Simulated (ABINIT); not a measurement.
Crystal: InTe.

```
CELL_PARAMETERS angstrom
0.00000 3.08000 3.08000
3.08000 0.00000 3.08000
3.08000 3.08000 0.00000
ATOMIC_POSITIONS crystal
Te 0.50000 0.50000 0.50000
In 0.00000 0.00000 0.00000
```

Program: ABINIT 10.8.3 (patched build). Alike in all runs: cell as given; smearing fermi-dirac 0.05 eV. Hardware: 1 thread of Arm Neoverse V1, on a shared host.

Problem. Order these runs on this cell by their wall time, lowest first.
A. task band structure; level LDA-PZ; potentials or basis JTH PAW LDA v2.0; spin SOC, no magnetisation; k mesh 8 × 8 × 8; cutoff (eV) 463; fine-grid cutoff 925.187 eV; mesh quality not flagged
B. task single point; level PBE; potentials or basis JTH PAW PBE v2.0; spin off; k mesh 5 × 5 × 5; cutoff (eV) 599; fine-grid cutoff 1197.3 eV; mesh quality not flagged
C. task single point; level LDA; potentials or basis JTH PAW LDA v2.0; spin off; k mesh 3 × 3 × 3; cutoff (eV) 463; fine-grid cutoff 925.187 eV; mesh quality coarse
D. task band structure; level LDA; potentials or basis JTH PAW LDA v2.0; spin off; k mesh 8 × 8 × 8; cutoff (eV) 463; fine-grid cutoff 925.187 eV; mesh quality not flagged

Solution. C (3.4 s), B (11 s), D (76 s), A (280 s).

Caveats: some runs use coarse meshes.
